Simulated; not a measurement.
# ZnCdSeS (P3m1): reference runs

Reference runs on ZnCdSeS: the cell as given and a disturbed copy.

All numbers are computed with an electronic-structure code; they aren't measurements. Logs are shortened: lines on timing, memory, paths and dates and some standing lists are left out, and cuts for length are marked.

## 1. Starting point

Symmetry: P3m1, No. 156, trigonal system. Conventional cell: a = 4.108 Å, b = 4.108 Å, c = 6.828 Å, α = 90.00°, β = 90.00°, γ = 120.00°. Cd (site symmetry 3m) is surrounded by 1 S at 2.56 Å and 3 Se at 2.62 Å. Around Se (site symmetry 3m) lie 1 Zn at 2.49 Å and 3 Cd at 2.62 Å. Around Zn (site symmetry 3m) lie 3 S at 2.46 Å and 1 Se at 2.49 Å. S (site symmetry 3m) is surrounded by 3 Zn at 2.46 Å and 1 Cd at 2.56 Å.

The cell comes from a database or a generator and needn't be the stable form of this composition.

## 2. Single point, PBE

Input file input.yaml:

```yaml
crystal:
  lattice:
    - [4.1075228786, 0.0, 0.0]
    - [-2.0537614393, 3.5572191595, 0.0]
    - [0.0, 0.0, 6.827649]
  atoms:
    - { symbol: Cd, position: [0.0, 0.0, 0.51697] }
    - { symbol: Se, position: [0.3333333333, 0.6666666667, 0.353565] }
    - { symbol: Zn, position: [0.3333333333, 0.6666666667, 0.989503] }
    - { symbol: S, position: [0.0, 0.0, 0.891962] }
kpoints:
  mp_grid: { grid: [8, 8, 4] }
scf:
  occupations: { method: fermi_dirac, width: 0.05 }
hamiltonian:
  xc: pbe
  pseudopotentials: { kind: all_electron, lapw: { basis_error: 0.001 } }
output:
  forces: true
  stress: true
  eigenvalues: true
  populations: true
```

Potentials or basis: all-electron LAPW, scalar-relativistic.

Started as:

```bash
$ dft run input.yaml --threads 2 --pin off --max-ram 6144MiB --backend cpu --events-out ev --progress --plain --runs-dir out
```

The program printed:

```text
Warning: RAYON_NUM_THREADS=2 ignored (pool sized by the plan → 2); use --threads N
Cd: projections on atomic orbitals take those of the free atom 1s2 2s2 2p6 3s2 3p6 3d10 4s2 4p6 4d10 5s2, of charge +0.00 (hamiltonian.pseudopotentials.projection_atoms)
Se: projections on atomic orbitals take those of the free atom 1s2 2s2 2p6 3s2 3p6 3d10 4s2 4p4, of charge +0.00 (hamiltonian.pseudopotentials.projection_atoms)
Zn: projections on atomic orbitals take those of the free atom 1s2 2s2 2p6 3s2 3p6 3d10 4s2, of charge +0.00 (hamiltonian.pseudopotentials.projection_atoms)
S: projections on atomic orbitals take those of the free atom 1s2 2s2 2p6 3s2 3p4, of charge +0.00 (hamiltonian.pseudopotentials.projection_atoms)
LAPW: plane waves up to 8.885 Å⁻¹, error target 1.0e-3 eV per atom; small_component_spin mean_spin; S in spheres of 1.199 Å, 14 of its electrons in bands, Dirac shells []; Zn in spheres of 1.264 Å, 20 of its electrons in bands, Dirac shells []; Se in spheres of 1.221 Å, 24 of its electrons in bands, Dirac shells []; Cd in spheres of 1.312 Å, 30 of its electrons in bands, Dirac shells [] (how accurate: hamiltonian.pseudopotentials.lapw.basis_error, Limitations)
Engine: dft, aarch64-unknown-linux-gnu
Pseudopotentials: kind: all_electron
Pseudopotential: Cd, LAPW, valence charge 30, lapw/all_electron/scalar/gaussian/Cd, Koelling and Harmon's equation, gaussian nucleus
Pseudopotential: Se, LAPW, valence charge 24, lapw/all_electron/scalar/gaussian/Se, Koelling and Harmon's equation, gaussian nucleus
Pseudopotential: Zn, LAPW, valence charge 20, lapw/all_electron/scalar/gaussian/Zn, Koelling and Harmon's equation, gaussian nucleus
Pseudopotential: S, LAPW, valence charge 14, lapw/all_electron/scalar/gaussian/S, Koelling and Harmon's equation, gaussian nucleus
Functional definition: PBE
  parameter kappa = 0.804
  parameter beta = 0.06672455060314922
  exchange = pbe_x(kappa = kappa, mu = beta*pi^2/3)
  correlation = pbe_c(beta = beta)
Crystal: 4 atoms, lattice volume = 99.761 Å³
Basis set: ecut = 300.7971502066509 eV, 1165 PW (Γ), exchange–correlation at level 2
Bands: 53, of which v1, the nominal top of the filled ones, is band 44 counted from 1 (43 counted from 0)
Symmetry: 6 space group operations
Space group: P3m1 (ITA 156), of the structure as read, at distance tolerance 4.6e-5 Å
k-points: 35 of 256 (time reversal used)
Non-local potential: Cd, projectors of the file, none
Non-local potential: Se, projectors of the file, none
Non-local potential: Zn, projectors of the file, none
Non-local potential: S, projectors of the file, none
Initial density: superposition of atomic densities (chi_scale 0.1, normalization cell, long waves kept (reshape's long-wave potential 0.18 eV rms))
Initial wavefunctions: plane waves of lowest kinetic energy (no species holds an atomic orbital)
Functional: x = pbe(κ = 0.804, μ = 0.2195149727645171), c = pbe(β = 0.06672455060314922)
iter 1 solved again at ethr=2.68e-3 eV; its pass at ethr=1.00e-1 eV (dr2=2.36e0 eV) is discarded
SCF iter   1: F=—  HF=-278100.244304 eV  |F-HF|=—  |Δ(HF+E_count)|=         —  Δρ=3.40e-2  dr2=2.36e0  ethr=2.68e-3  ⟨swp⟩=2.0  Hψ=11499  notcnv=0
preconditioner: auto → Resta (q_TF=auto, 2.672 Å⁻¹)  ε∞=4.6  [insulator: Δε(μ)=1.222 eV  Ē_g=11.816 eV  σ=0.050 eV  W_gap=1.00  n_scr=34 (ndim 8)  ℏωp=22.3 eV  f_vac=0.217  D(μ)=0.00/eV (n_scr^D=0)  ε∞_Penn≈4.6]
SCF iter   2: F=—  HF=-278099.488075 eV  |F-HF|=—  |Δ(HF+E_count)|=   7.56e-1  Δρ=1.50e-2  dr2=4.35e-1  ethr=2.68e-3  ⟨swp⟩=2.3  Hψ=5475  notcnv=0
SCF iter   3: F=—  HF=-278099.434283 eV  |F-HF|=—  |Δ(HF+E_count)|=   5.38e-2  Δρ=9.09e-3  dr2=1.56e-1  ethr=4.94e-4  ⟨swp⟩=2.0  Hψ=5633  notcnv=0
SCF iter   4: F=—  HF=-278099.377265 eV  |F-HF|=—  |Δ(HF+E_count)|=         —  Δρ=4.21e-3  dr2=2.99e-2  ethr=1.78e-4  ⟨swp⟩=2.0  Hψ=5614  notcnv=0
the basis was enlarged: its passes take 169.8 KiB over the memory plan, 2 of 2 planned eigensolver slots
iter 5 solved again at ethr=3.19e-6 eV; its pass at ethr=3.40e-5 eV (dr2=2.80e-3 eV) is discarded
SCF iter   5: F=—  HF=-278099.378026 eV  |F-HF|=—  |Δ(HF+E_count)|=   7.61e-4  Δρ=1.35e-3  dr2=2.80e-3  ethr=3.19e-6  ⟨swp⟩=2.0  Hψ=9114  notcnv=0
SCF iter   6: F=—  HF=-278099.378526 eV  |F-HF|=—  |Δ(HF+E_count)|=   5.00e-4  Δρ=5.52e-4  dr2=4.52e-4  ethr=3.18e-6  ⟨swp⟩=2.5  Hψ=5350  notcnv=0
SCF iter   7: F=—  HF=-278099.379071 eV  |F-HF|=—  |Δ(HF+E_count)|=   5.45e-4  Δρ=3.10e-4  dr2=1.58e-4  ethr=5.13e-7  ⟨swp⟩=3.0  Hψ=5465  notcnv=0
SCF iter   8: F=—  HF=-278099.379408 eV  |F-HF|=—  |Δ(HF+E_count)|=   3.37e-4  Δρ=8.13e-5  dr2=1.39e-5  ethr=1.80e-7  ⟨swp⟩=3.0  Hψ=5680  notcnv=0
SCF iter   9: F=—  HF=-278099.379444 eV  |F-HF|=—  |Δ(HF+E_count)|=   3.63e-5  Δρ=2.78e-5  dr2=1.51e-6  ethr=1.58e-8  ⟨swp⟩=3.0  Hψ=5737  notcnv=0
SCF iter  10: F=—  HF=-278099.379443 eV  |F-HF|=—  |Δ(HF+E_count)|=   8.61e-7  Δρ=1.80e-5  dr2=4.04e-7  ethr=1.71e-9  ⟨swp⟩=3.0  Hψ=5522  notcnv=0
SCF iter  11: F=-278099.379444 eV  HF=-278099.379444 eV  |F-HF|=1.30e-8  |Δ(HF+E_count)|=   6.95e-7  Δρ=4.89e-6  dr2=4.20e-8  ethr=4.59e-10  ⟨swp⟩=3.0  Hψ=5666  notcnv=0
SCF 1 converged in 11 iterations: F = -278099.379444 eV  dr2 = 4.20e-8
SCF converged after 11 iterations
Free energy (F): -278099.379444 eV
Harris-Foulkes:  -278099.379444 eV  (|F-HF|=1.30e-8)
Internal energy: -278099.379411 eV  (E = F + TS)
E sigma→0 (E₀):  -278099.379428 eV
Entropy (-TS):   -0.000033 eV (-0.008 meV/atom)
Fermi energy:    7.871480 eV
--- Per-component energies (eV) ---
  E_band       = -7823.951159
  E_kinetic    = 287852.249565
  E_xc         = -9253.782737
  E_electrostatic = -556697.846239  (all electrons and nuclei)
  E_smearing   = -0.000033  (= −TS)
  E_closure    = 0.000000  (closes the sum)
  E_atoms      = -278087.365961  (free atoms, spherical and without spin; not in F)
  Σ components = -278099.379444   (vs F -278099.379444, Δ=0.00e0)
  Basis errors (estimates in eV, not in F): energy 3.4e-4 per atom: plane waves 3.1e-4 (1.8e-4 summed), levels above the bands 7.2e-79, relativity 5.4e-8, radial functions 3.6e-5, core shells 3.3e-8; eigenvalues (radial functions only) 2.1e-6; not estimated: angular momenta, meshes, grids; target (lapw.basis_error) 1.0e-3; muffin-tin radii S 1.199 Å, Zn 1.264 Å, Se 1.221 Å, Cd 1.312 Å
--- Forces (eV/Å), atoms counted from 1 ---
  atom   1  Cd     0.00000000     0.00000000    -0.00334456
  atom   2  Se     0.00000000    -0.00000000    -0.01522691
  atom   3  Zn     0.00000000    -0.00000000     0.03648451
  atom   4  S      0.00000000     0.00000000    -0.01791565
  max |Σ_I F_I| component: 2.60e-6 eV/Å
--- Stress (GPa, compression-positive) ---
       -0.464937       0.000000      -0.000000
       -0.000000      -0.464937       0.000000
       -0.000000       0.000000      -0.328826
  P = ⅓ Tr σ = -0.4196 GPa (-4.196 kbar)
--- Band table (eV; the first three rows and the last of 35) ---
  k-point 0: bands = ["-381.5449", "-381.5449", "-381.5322", "-381.5322", "-381.5276", "-199.4085", "-197.6703", "-142.4537", "-142.4537", "-142.4396", "-138.8984", "-138.8636", "-138.8636", "-117.8341", "-94.1461", "-72.0152", "-72.0004", "-72.0004", "-55.2200", "-55.2200", "-55.2032", "-39.1101", "-39.0995", "-39.0995", "-39.0725", "-39.0725", "-5.3255", "-4.7265", "-0.3825", "-0.3825", "-0.2206", "-0.0819", "-0.0819", "0.9332", "0.9332", "1.1935", "1.2116", "1.2116", "2.6189", "6.1677", "6.1677", "6.9929", "7.5450", "7.5450", "8.1297", "9.9938", "13.1983", "13.1983", "13.4355", "14.7658", "14.7658", "15.3812", "16.9120"]
  k-point 1: bands = ["-381.5449", "-381.5449", "-381.5322", "-381.5322", "-381.5276", "-199.4085", "-197.6703", "-142.4537", "-142.4537", "-142.4396", "-138.8984", "-138.8636", "-138.8636", "-117.8341", "-94.1461", "-72.0152", "-72.0004", "-72.0004", "-55.2200", "-55.2200", "-55.2032", "-39.1101", "-39.0995", "-39.0995", "-39.0725", "-39.0725", "-5.2590", "-4.8028", "-0.3828", "-0.3828", "-0.2780", "-0.0827", "-0.0827", "0.9335", "0.9335", "1.0665", "1.2115", "1.2115", "3.2004", "5.9107", "6.2154", "6.2154", "7.4785", "7.4785", "8.9699", "10.1717", "12.9392", "13.2548", "13.2548", "14.5190", "14.5190", "14.8896", "17.3998"]
  k-point 2: bands = ["-381.5449", "-381.5449", "-381.5322", "-381.5322", "-381.5276", "-199.4085", "-197.6703", "-142.4537", "-142.4537", "-142.4396", "-138.8984", "-138.8636", "-138.8636", "-117.8341", "-94.1461", "-72.0152", "-72.0004", "-72.0004", "-55.2200", "-55.2200", "-55.2032", "-39.1101", "-39.0995", "-39.0995", "-39.0725", "-39.0725", "-5.1557", "-4.9159", "-0.3830", "-0.3830", "-0.3326", "-0.0835", "-0.0835", "0.9338", "0.9338", "0.9850", "1.2113", "1.2113", "4.4402", "4.4572", "6.2683", "6.2683", "7.4070", "7.4070", "9.4131", "10.4846", "12.5438", "13.3370", "13.3370", "14.2737", "14.2737", "14.3210", "17.8952"]
  k-point 34: bands = ["-381.5449", "-381.5449", "-381.5322", "-381.5322", "-381.5276", "-199.4085", "-197.6703", "-142.4537", "-142.4537", "-142.4396", "-138.8984", "-138.8636", "-138.8636", "-117.8341", "-94.1461", "-72.0152", "-72.0005", "-72.0005", "-55.2204", "-55.2203", "-55.2032", "-39.1100", "-39.0996", "-39.0995", "-39.0724", "-39.0724", "-4.6525", "-4.6018", "-0.3147", "-0.1780", "-0.1264", "-0.0762", "0.1864", "1.0500", "1.1131", "1.1653", "1.2045", "1.3970", "2.7024", "3.4046", "4.4647", "5.2865", "5.9558", "6.1188", "10.9748", "11.1214", "12.5960", "12.9432", "13.7981", "14.6301", "15.4403", "16.5564", "16.8098"]
--- Löwdin populations: 4 sites ---
  site symbol       q [e]
     0     Cd     46.7639
     1     Se     35.0481
     2     Zn     28.7650
     3      S     17.0335
  spilling = 0.003043 (of n_electrons = 128.000000)
```

Wall time 62 s (2 threads of Arm Neoverse V1, shared host); peak memory 0.62 GiB.

What came out:

```yaml
Free_energy: -278099.3794 eV
Pressure: -0.4 GPa
Largest_force: 0.036 eV/Å
Band_gap_on_the_k_mesh: 0.58 eV, direct
Loewdin_charges: Cd +1.24; Se -1.05; Zn +1.24; S -1.03 e
```

Forces on the atoms (eV/Å):
```
Cd   0.000  0.000 -0.003
Se   0.000  0.000 -0.015
Zn   0.000  0.000  0.036
S    0.000  0.000 -0.018
```

Levels at points of the mesh, in eV from the valence-band top:
```csv
k point,band 41,band 42,band 43,band 44,band 45,band 46,band 47,band 48
"(0.00, 0.00, 0.00)",-1.38,-0.55,0.00,0.00,0.58,2.45,5.65,5.65
"(0.00, 0.00, -0.50)",-1.28,-1.28,-0.14,-0.14,1.87,2.94,5.00,5.79
"(0.00, -0.50, 0.00)",-3.09,-2.37,-1.76,-0.79,2.81,3.44,4.56,6.12
"(0.00, -0.50, -0.50)",-2.16,-1.83,-1.68,-1.09,2.57,2.90,4.21,5.24
```

Caveat: the atomic charges don't sum to the cell's charge.

(Continued in part 2 of 2.)
